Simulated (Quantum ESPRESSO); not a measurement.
Crystal: CdH2O2.

```
Cd O H
1.0
     3.51553    0.00000    0.00000
    -1.75776    3.04453    0.00000
     0.00000    0.00000    4.64298
Cd O H
1 2 2
Direct
  0.00000 0.00000 0.00000
  0.33333 0.66667 0.24063
  0.66667 0.33333 0.75937
  0.33333 0.66667 0.44904
  0.66667 0.33333 0.55096
```

The cell comes from a database or a generator and needn't be the stable form of this composition.

| Property | Result |
| --- | --- |
| Program | Quantum ESPRESSO 7.5 |
| Task | single point |
| Functional | PBE |
| Potentials or basis | SSSP 1.3 efficiency PBE |
| Cutoff | 816 eV |
| Density cutoff | 6531 eV |
| k mesh | 9 × 9 × 6 |
| Occupations | fermi-dirac, width 0.05 eV |
| Spin | no spin polarisation |

On this cell: pressure 3.6 GPa; largest force 0.281 eV/Å; band gap on the k mesh 1.73 eV, indirect (least direct gap 2.06 eV).

The same run follows on a disturbed copy (atoms moved at random, drawn with an rms of 0.05 Å):

```
Cd O H
1.0
     3.51553    0.00000    0.00000
    -1.75776    3.04453    0.00000
     0.00000    0.00000    4.64298
Cd O H
1 2 2
Direct
  0.00389 0.99416 0.00173
  0.31340 0.66199 0.24421
  0.66581 0.33121 0.76348
  0.34207 0.67179 0.45186
  0.67736 0.32920 0.55163
```

**Question.** What does the disturbed cell give?

**Answer.** The energy moves by +3.4 meV/atom; pressure 3.0 GPa; largest force 0.573 eV/Å; band gap on the k mesh 1.67 eV, indirect (least direct gap 1.98 eV).

Forces on the atoms (eV/Å):
```
Cd  -0.322  0.090  0.014
O    0.288 -0.040 -0.186
O    0.096 -0.059 -0.562
H   -0.034 -0.027  0.254
H   -0.028  0.037  0.480
```

Stress tensor (GPa, compression positive):
```
 3.59 -0.39  0.60
-0.39  3.82 -0.14
 0.60 -0.14  1.66
```

Caveats: an odd mesh through Γ misses points on the zone boundary, where band edges often lie.

Run times: of two timed runs behind this (PBE single point; inputs of 5 atoms), the shorter took 66 s of wall time and the longer 4 min, on one thread of Arm Neoverse V1. Launch command of the longer: `OMP_NUM_THREADS=1 pw.x -in pw.in > pw.out`. The hosts were shared, so the times are rough.
